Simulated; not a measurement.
This script for a convergence test of the k-point mesh of CsBi₂, space group Fd-3m with the program's Python interface holds a mistake.

`run_kconv.py`
```python
# -*- coding: utf-8 -*-
"""k-point test for CsBi2."""

import dft
import matplotlib.pyplot as plt

lattice = dft.Lattice.of(
    (0.0, 4.87959, 4.87959),
    (4.87959, 0.0, 4.87959),
    (4.87959, 4.87959, 0.0),
)
sites = [
    ("Cs", (0.5, 0.5, 0.5)),
    ("Cs", (0.75, 0.75, 0.75)),
    ("Bi", (0.625, 0.125, 0.125)),
    ("Bi", (0.125, 0.125, 0.125)),
    ("Bi", (0.125, 0.125, 0.625)),
    ("Bi", (0.125, 0.625, 0.125)),
]
crystal = dft.Crystal(lattice=lattice)
for symbol, position in sites:
    crystal = crystal.atom(symbol, position)

base = (
    crystal.calculation()
    .functional(dft.Functional.R2SCAN)
    .basis(500)
    .occupations("cold")
    .pseudopotentials("paw")
)

row = []
for value in [(2, 2, 2), (3, 3, 3), (4, 4, 4), (5, 5, 5)]:
    r = base.kpoints(*value).run(threads=1).report
    rows.append((value, r["free_energy_ev"] / len(r["lattice"]["sites"]), r["n_iterations"], r["n_kpoints"]))

print("        mesh   F/atom (eV)    iterations      k-points")
for row in rows:
    print(f"{str(row[0]):>12s}  {row[1]:12.5f}  {row[2]:12d}  {row[3]:12d}")

# the last row is the reference
for row in rows[:-1]:
    shift = 1000 * (row[1] - rows[-1][1])
    print(f"{row[0]}: {shift:+.2f} meV/atom" + ("  (within 5 meV)" if abs(shift) < 5 else ""))
plt.figure(figsize=(4.5, 3))
plt.plot([str(row[0]) for row in rows], [1000 * (row[1] - rows[-1][1]) for row in rows], "o-")
plt.xlabel("mesh")
plt.ylabel("F - F(last) (meV/atom)")
plt.tight_layout()
plt.savefig("kconv.png", dpi=100)
```

```console
$ python run_kconv.py
Traceback (most recent call last):
  File "run_kconv.py", line 35, in <module>
    rows.append((value, r["free_energy_ev"] / len(r["lattice"]["sites"]), r["n_iterations"], r["n_kpoints"]))
    ^^^^
NameError: name 'rows' is not defined. Did you mean: 'row'?
$ echo $?
1
```

Why does it end like this?

The fault: a variable's name is misspelt. The correction:

```diff
--- before
+++ after
@@ -31,3 +31,3 @@
 
-row = []
+rows = []
 for value in [(2, 2, 2), (3, 3, 3), (4, 4, 4), (5, 5, 5)]:
```

The mended script runs so:

```console
$ python run_kconv.py
        mesh   F/atom (eV)    iterations      k-points
   (2, 2, 2)  -10169.29668             6             3
   (3, 3, 3)  -10169.62411             6             4
   (4, 4, 4)  -10169.69693             7             8
   (5, 5, 5)  -10169.66339             7            10
(2, 2, 2): +366.71 meV/atom
(3, 3, 3): +39.28 meV/atom
(4, 4, 4): -33.54 meV/atom
```

Spin-orbit coupling, which matters for elements this heavy, is left out. This cell is a computed structure, which may not be the phase found in nature. Shifts are counted from the finest mesh, which is itself no proven limit. It ran for 42 s on 1 thread of Arm Neoverse V1 (shared host), peak memory 1.1 GiB.
